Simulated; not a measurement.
**SrClF (P4/nmm): the equilibrium volume**

Aim: the volume at which the pressure of SrClF (P4/nmm) vanishes.

Method: DFT PBEsol, scalar-relativistic, plane waves, PAW.

4 further runs of the same task are left out: 1 that didn't finish, 3 set aside as unsound or not needed.

**1. The structure to begin with**

The structure is tetragonal, space group P4/nmm (No. 129). Conventional cell: a = 4.130 Å, b = 4.130 Å, c = 6.977 Å, α = 90.00°, β = 90.00°, γ = 90.00°. Sr (site symmetry 4mm) has 4 F at 2.49 Å and 5 Cl at 3.10 to 3.11 Å as nearest neighbours. Cl (site symmetry 4mm) is surrounded by 5 Sr at 3.10 to 3.11 Å. Around F (site symmetry -4m2) lie 4 Sr at 2.49 Å.

Structure file:

```cif
data_structure
_symmetry_space_group_name_H-M 'P4/nmm:1'
_symmetry_Int_Tables_number 129
_cell_length_a 4.1296
_cell_length_b 4.1296
_cell_length_c 6.9766
_cell_angle_alpha 90.000
_cell_angle_beta 90.000
_cell_angle_gamma 90.000
_cell_volume 118.98
loop_
_atom_site_label
_atom_site_type_symbol
_atom_site_symmetry_multiplicity
_atom_site_Wyckoff_symbol
_atom_site_fract_x
_atom_site_fract_y
_atom_site_fract_z
_atom_site_occupancy
Sr1 Sr 2 c 0.00000 0.50000 0.79950 1
Cl1 Cl 2 c 0.50000 0.00000 0.64490 1
F1 F 2 a 0.50000 0.50000 0.00000 1
```

**2. At the starting volume (PBEsol, 4×4×4 mesh)**

Contents of input.yaml:

```yaml
crystal:
  lattice:
    - [4.12962675, 0.0, 0.0]
    - [0.0, 4.12962675, 0.0]
    - [0.0, 0.0, 6.9766112]
  atoms:
    - { symbol: Sr, position: [0.0, 0.5, 0.79949823] }
    - { symbol: Sr, position: [0.5, 0.0, 0.20050177] }
    - { symbol: Cl, position: [0.5, 0.0, 0.64490334] }
    - { symbol: Cl, position: [0.0, 0.5, 0.35509666] }
    - { symbol: F, position: [0.5, 0.5, 0.0] }
    - { symbol: F, position: [0.0, 0.0, 0.0] }
basis:
  ecutwfc: 420
kpoints:
  mp_grid: { grid: [4, 4, 4] }
hamiltonian:
  xc: pbesol
scf:
  occupations: { method: gaussian, width: 0.1 }
output:
  forces: true
  stress: true
  eigenvalues: true
```

The run is started by

```
$ dft run input.yaml --threads 8 --pin off --max-ram 14336MiB --backend cpu --events-out ev --progress --plain --runs-dir out
```

The log of the run, shortened:

```text
Warning: RAYON_NUM_THREADS=8 ignored (pool sized by the plan → 8); use --threads N
[...]
Pseudopotentials: kind: paw
Pseudopotential: Sr, paw, valence charge 10, recommended cutoff 420 eV (normal), Sr.paw
Pseudopotential: Cl, paw, valence charge 7, recommended cutoff 420 eV (normal), Cl.paw
Pseudopotential: F, paw, valence charge 7, recommended cutoff 420 eV (normal), F.paw
Functional definition: PBEsol
[...]
Crystal: 6 atoms, lattice volume = 118.978 Å³
Basis set: ecut = 420 eV, 2327 PW (Γ), exchange–correlation on 60×60×96 points (8 copies of the dense FFT grid, shifted against one another)
Bands: 30, of which v1, the nominal top of the filled ones, is band 24 counted from 1 (23 counted from 0)
Symmetry: 16 space group operations
Space group: P4/nmm (ITA 129), of the structure as read, at distance tolerance 4.9e-5 Å
k-points: 18 of 64
[...]
SCF iter   1: F=—  HF=-10721.033983 eV  |F-HF|=—  |Δ(HF+E_count)|=         —  Δρ=9.31e-3  dr2=7.73e-2  ethr=1.77e-3  ⟨swp⟩=9.8  Hψ=3279  notcnv=0
[...]
SCF iter   7: F=-10721.011635 eV  HF=-10721.011635 eV  |F-HF|=7.53e-10  |Δ(HF+E_count)|=   1.04e-7  Δρ=1.97e-6  dr2=5.46e-9  ethr=2.08e-10  ⟨swp⟩=10.3  Hψ=2636  notcnv=0
[...]
SCF converged after 7 iterations
Free energy (F): -10721.011635 eV
[...]
E sigma→0 (E₀):  -10721.011635 eV
Fermi energy:    7.304583 eV
[...]
--- Forces (eV/Å), atoms counted from 1 ---
  atom   1  Sr     0.00000000     0.00000000     0.06740265
  atom   2  Sr     0.00000000     0.00000000    -0.06740265
  atom   3  Cl     0.00000000     0.00000000    -0.01515641
  atom   4  Cl     0.00000000     0.00000000     0.01515641
  atom   5  F      0.00000000     0.00000000     0.00000000
  atom   6  F      0.00000000     0.00000000     0.00000000
[...]
--- Stress (GPa, compression-positive) ---
       -1.644496       0.000000       0.000000
        0.000000      -1.644496       0.000000
        0.000000       0.000000      -1.572387
  P = ⅓ Tr σ = -1.6205 GPa (-16.205 kbar)
--- Band table (eV; the first three rows and the last of 18) ---
[...]
```

Run time: 1.3 s. Hardware: 8 threads of Intel Xeon Platinum 8488C (Sapphire Rapids), shared host; peak memory 0.55 GiB.

Read off: volume 19.830 Å³/atom, pressure -1.62 GPa, mesh gap 5.77 eV.

(Continued in part 2 of 2.)
